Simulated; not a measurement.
# InTe: pressure against volume

An exercise on one series of results from a longer session: the logs are not shown, and one member is left open.

Computed with an electronic-structure code (DFT PBE, scalar-relativistic, unless a step's input says otherwise).

**The structure to begin with**

Symmetry: Pm-3m, No. 221, cubic system. The conventional cell has a = 3.610 Å, b = 3.610 Å, c = 3.610 Å, α = 90.00°, β = 90.00°, γ = 90.00°. In (site symmetry m-3m) is surrounded by 8 Te at 3.13 Å. Te (site symmetry m-3m) has 8 In at 3.13 Å as nearest neighbours.

Structure file:

```cif
data_structure
_symmetry_space_group_name_H-M 'P 1'
_symmetry_Int_Tables_number 1
_cell_length_a 3.6100
_cell_length_b 3.6100
_cell_length_c 3.6100
_cell_angle_alpha 90.000
_cell_angle_beta 90.000
_cell_angle_gamma 90.000
_cell_volume 47.05
loop_
_atom_site_label
_atom_site_type_symbol
_atom_site_fract_x
_atom_site_fract_y
_atom_site_fract_z
_atom_site_occupancy
In1 In 0.00000 0.00000 0.00000 1
Te1 Te 0.50000 0.50000 0.50000 1
```

The geometry is a database entry used as it stands. It may stem from high pressure or temperature, or be incomplete, so it serves as a test cell.

Atoms are numbered in the order of the input: In1, Te2.

Set-up of the first run:

The input, input.yaml:

```yaml
crystal:
  lattice:
    - [3.5488017367, 0.0, 0.0]
    - [0.0, 3.5488017367, 0.0]
    - [0.0, 0.0, 3.5488017367]
  atoms:
    - { symbol: In, position: [0.0, 0.0, 0.0] }
    - { symbol: Te, position: [0.5, 0.5, 0.5] }
kpoints:
  mp_grid: { grid: [10, 10, 10] }
scf:
  occupations: { method: fermi_dirac, width: 0.05 }
hamiltonian:
  xc: pbe
  pseudopotentials: { kind: all_electron, lapw: { basis_error: 0.001 } }
output:
  forces: true
  stress: true
  eigenvalues: true
```

Run with:

```sh
dft run input.yaml --threads 1 --pin off --max-ram 2048MiB --backend cpu --events-out ev --progress --plain --runs-dir out
```

Steps of the session up to this table: Volume × 0.95, LAPW; Volume × 0.95, PAW; Volume × 0.95, crystal datasets; Volume × 0.975, LAPW; Volume × 0.975, PAW; Volume × 1.025, LAPW; Volume × 1.025, PAW; Volume × 1.05, LAPW; Volume × 1.05, PAW; Volume × 1.05, crystal datasets.

One table of the session follows, with a row left open; its other results are not shown here.

It belongs to the step «Fits». 

| method | volume (Å³/atom) | pressure (GPa) |
| --- | --- | --- |
| LAPW | 22.347 | ? |
| LAPW | 22.935 | 16.59 |
| LAPW | 23.523 | 14.01 |
| LAPW | 24.111 | 11.69 |
| LAPW | 24.699 | 9.62 |
| PAW | 22.347 | 19.49 |
| PAW | 22.935 | 16.58 |
| PAW | 23.523 | 14.00 |
| PAW | 24.111 | 11.68 |
| PAW | 24.699 | 9.62 |
| crystal datasets | 22.347 | 19.49 |
| crystal datasets | 23.523 | 14.01 |
| crystal datasets | 24.699 | 9.62 |

**Question.** Estimate the row for LAPW, 22.347.

**Answer.** pressure (GPa): 19.50. In the column «pressure (GPa)» it is the highest.

Caveats from the session: Warnings in the runs' records: gradients without spin orbit, printed levels off, crystal datasets made.

Run times: 13 timed runs behind this (inputs of 2 atoms) took 4.5 to 24 s of wall time each (median 12 s), on one thread of Arm Neoverse V1. The hosts were shared, and the program was a development build.
